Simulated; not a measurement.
SrMn2P2:

```xyz
5
Lattice="3.8517 0.0000 0.0000 -1.9259 3.3357 0.0000 0.0000 0.0000 7.1257" Properties=species:S:1:pos:R:3 pbc="T T T"
Sr    0.0000    0.0000    0.0000
Mn    0.0000    2.2238    4.3626
Mn    1.9259    1.1119    2.7632
P     0.0000    2.2238    2.0954
P     1.9259    1.1119    5.0304
```

The cell is a database's computed one.

```yaml
Program: an electronic-structure code
Task: relaxation of cell and atoms
Functional: PBEsol
Potentials_or_basis: built-in PAW
Cutoff: "420 eV (not typed: the program's choice for these potentials)"
k_mesh: 6 × 6 × 3
Occupations: fermi-dirac, width 0.05 eV
Spin: collinear spin, ferromagnetic start
Starting_moments: "[0.0, 4.0, 4.0, 0.0, 0.0] μB"
```

At the start: volume 18.31 Å³/atom.

Problem. How do energy, volume and symmetry change on relaxing?

Solution. It ends after 6 steps and the volume is 17.36 Å³/atom (-5.2 %); space group P-3m1 (No. 164, to 0.05 Å); moment 3.54 μB per cell.

Step by step:
```
step  energy change (eV)  largest force (eV/Å)  volume (Å³)
   1              0.0000                0.3052        91.55
   2             -0.0635                0.4222        87.31
   3             -0.0837                0.0953        86.62
   4             -0.0848                0.0161        86.83
   5             -0.0848                0.0052        86.80
   6             -0.0843                0.0052        86.80
```

Final structure:
```cif
data_structure
_symmetry_space_group_name_H-M 'P 1'
_symmetry_Int_Tables_number 1
_cell_length_a 3.7717
_cell_length_b 3.7717
_cell_length_c 7.0458
_cell_angle_alpha 90.000
_cell_angle_beta 90.000
_cell_angle_gamma 120.000
_cell_volume 86.80
loop_
_atom_site_label
_atom_site_type_symbol
_atom_site_fract_x
_atom_site_fract_y
_atom_site_fract_z
_atom_site_occupancy
Sr1 Sr 0.00000 0.00000 0.00000 1
Mn1 Mn 0.33333 0.66667 0.61130 1
Mn2 Mn 0.66667 0.33333 0.38870 1
P1 P 0.33333 0.66667 0.29537 1
P2 P 0.66667 0.33333 0.70463 1
```

Caveat: the plane-wave basis is chosen anew once the cell has moved, so the energies of steps on either side of that aren't comparable; only a ferromagnetic start was run, and an antiferromagnetic order may lie lower in energy; the PAW data sets come from PBE, with cores solved anew for the run's functional, which leaves a small shift of forces and pressure.

The PBEsol cell relaxation behind this (5 atoms in its input) took 29 s on 2 threads of Arm Neoverse V2, with a peak memory of 0.44 GiB. Command: `dft run input.yaml --threads 2 --pin off --max-ram 5632MiB --backend cpu --events-out ev --progress --plain --runs-dir out`. The host was shared, so the time is rough. The program was a development build.
